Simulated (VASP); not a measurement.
A run of VASP 6.6.1 is set up as follows.

INCAR

```
ALGO = Normal ; DIPOL = 0.5 0.5 0.500
EDIFF = 1E-6 ; ENCUT = 520
GGA = PS ; IDIPOL = 3
ISIF = 2 ; ISMEAR = -1
LASPH = True ; LCHARG = False
LDAU = True ; LDAUJ = 0 0
LDAUL = -1 2 ; LDAUPRINT = 1
LDAUTYPE = 2 ; LDAUU = 0 5
LDIPOL = True ; LMAXMIX = 4
LREAL = False ; LWAVE = False
NBANDS = 46 ; NELM = 60
PREC = Accurate ; SIGMA = 0.05
```

File KPOINTS:

```
k-points
0
Gamma
  6 6 1
```

The input POSCAR:

```
ZrS
1.0
    3.5500000000      0.0000000000      0.0000000000
    0.0000000000      3.5500000000      0.0000000000
    0.0000000000      0.0000000000     25.2222000000
S Zr
4 4
Direct
    0.0000000000      0.5000000000      0.2973570902
    0.5000000000      0.0000000000      0.4524664779
    0.0000000000      0.5000000000      0.5475335221
    0.5000000000      0.0000000000      0.7026429098
    0.5000000000      0.0000000000      0.3273782620
    0.0000000000      0.5000000000      0.4224453061
    0.5000000000      0.0000000000      0.5775546939
    0.0000000000      0.5000000000      0.6726217380
```

Potentials or basis: VASP PAW PBE potentials, release 64 (S, Zr_sv).

Run with:

```sh
$ cat potpaw_PBE.64/S/POTCAR potpaw_PBE.64/Zr_sv/POTCAR > POTCAR
$ mpirun -np 1 vasp_std > vasp.out
```

Q: Estimate the largest force.

A: 1.191 eV/Å.

Q: What does it give for the band gap on the k mesh?

A: None (metal or under the smearing width).

Eigenvalues of the final occupation matrices:
| site | spin | trace | eigenvalues |
| --- | --- | --- | --- |
| site 5 d | 1 | 0.69 | 0.08 0.13 0.15 0.16 0.16 |
| site 5 d | 2 | 0.69 | 0.08 0.13 0.15 0.16 0.16 |
| site 6 d | 1 | 0.69 | 0.09 0.13 0.15 0.17 0.17 |
| site 6 d | 2 | 0.69 | 0.09 0.13 0.15 0.17 0.17 |
| site 7 d | 1 | 0.69 | 0.09 0.13 0.15 0.17 0.17 |
| site 7 d | 2 | 0.69 | 0.09 0.13 0.15 0.17 0.17 |
| site 8 d | 1 | 0.69 | 0.08 0.13 0.15 0.16 0.16 |
| site 8 d | 2 | 0.69 | 0.08 0.13 0.15 0.16 0.16 |

Caveat: the PAW data sets were made with another functional, which shifts forces and pressure a little; U without spin polarisation on a metal has little footing.

Cost: the PBEsol+U single point behind this (8 atoms in its input) took 6.2 min (wall time) on one MPI rank of Intel Xeon Platinum 8375C (Ice Lake). The host was shared with other jobs.
